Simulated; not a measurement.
**Ga: the effect of functional**

The system is Ga.

```
Ga
1.0
     2.74087    0.00000    0.00000
     0.00000    3.23726    0.00000
    -1.32527    0.00000    3.93634
Ga
2
Cartesian
  -0.6518 2.4279 3.0316
  2.0674 0.8093 0.9047
```

This isn't the form of Ga at room conditions, which is orthorhombic.

The cell isn't the ideal one: volume scaled by 0.96.

Alike in all runs:

- Program: an electronic-structure code
- Task: single point
- Potentials or basis: all-electron LAPW, scalar-relativistic
- Basis error allowed: 0.001 eV/atom
- k mesh: 10 × 8 × 7
- Occupations: fermi-dirac, width 0.05 eV
- Spin: no spin polarisation

```tsv
functional	cutoff	pressure (GPa)	largest force (eV/Å)
LDA	260 eV (chosen from the basis error)	-0.4	0.08
PBEsol	260 eV (chosen from the basis error)	2.0	0.09
r2SCAN	259 eV (chosen from the basis error)	?	?
```

Problem. What does the run with functional r2SCAN give?

Solution. Pressure 2.6 GPa; largest force 0.07 eV/Å.

Wall-clock times with 2 atoms in the input: PBEsol single point, 24 s; LDA single point, 24 s; r2SCAN single point, 27 s. They ran on one thread of AMD EPYC 7R43 (Zen 3). The times give a sense of scale, and aren't a controlled comparison. The hosts were shared, so the times are rough. The program was a development build.
